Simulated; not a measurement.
Write the native input for the program that does the following.

```yaml
Task: band structure
Functional: BLYP
Potentials_or_basis: built-in PAW
Cutoff: "420 eV (not typed: the program's choice for these potentials)"
k_mesh: 8 × 8 × 8
Occupations: fermi-dirac, width 0.05 eV
Spin: no spin polarisation
Path: "[[\"G\", \"X\", \"M\", \"G\", \"R\", \"X\"], [\"M\", \"R\"]]"
Points_for_each_segment_of_the_path: 14
```

TaRu:

```
CELL_PARAMETERS angstrom
3.18700 0.00000 0.00000
0.00000 3.18700 0.00000
0.00000 0.00000 3.18700
ATOMIC_POSITIONS crystal
Ta 0.50000 0.50000 0.50000
Ru 0.00000 0.00000 0.00000
```

One way to write it, as run:

input.yaml

```yaml
crystal:
  lattice:
    - [3.187, 0.0, 0.0]
    - [0.0, 3.187, 0.0]
    - [0.0, 0.0, 3.187]
  atoms:
    - { symbol: Ta, position: [0.5, 0.5, 0.5] }
    - { symbol: Ru, position: [0.0, 0.0, 0.0] }
hamiltonian:
  xc: blyp
  pseudopotentials: { kind: paw }
kpoints:
  mp_grid: { grid: [8, 8, 8] }
  band_path:
    path:
      - [[0.0, 0.0, 0.0], [0.0, 0.5, 0.0], [0.5, 0.5, 0.0], [0.0, 0.0, 0.0], [0.5, 0.5, 0.5], [0.0, 0.5, 0.0]]
      - [[0.5, 0.5, 0.0], [0.5, 0.5, 0.5]]
    npoints: 14
scf:
  occupations: { method: fermi_dirac, width: 0.05 }
  n_extra_bands: 6
output:
  forces: true
  stress: true
  eigenvalues: true
  fatbands: false
```

Potentials or basis: built-in PAW.

Command:

```console
$ dft run input.yaml --threads 2 --pin off --max-ram 5632MiB --backend cpu --events-out ev --progress --plain --runs-dir out
```

It gave:

```
Pressure               : 6.3 GPa
Band gap on the k mesh : none (metal or under the smearing width)
```

Caveat: spin-orbit coupling is left out, which moves the levels of the heavy elements; the PAW data sets come from PBE, with cores solved anew for the run's functional, which leaves a small shift of forces and pressure.

Run time: 1.7 s on 2 threads of Arm Neoverse V1, on a shared host, peak memory 0.3 GiB.
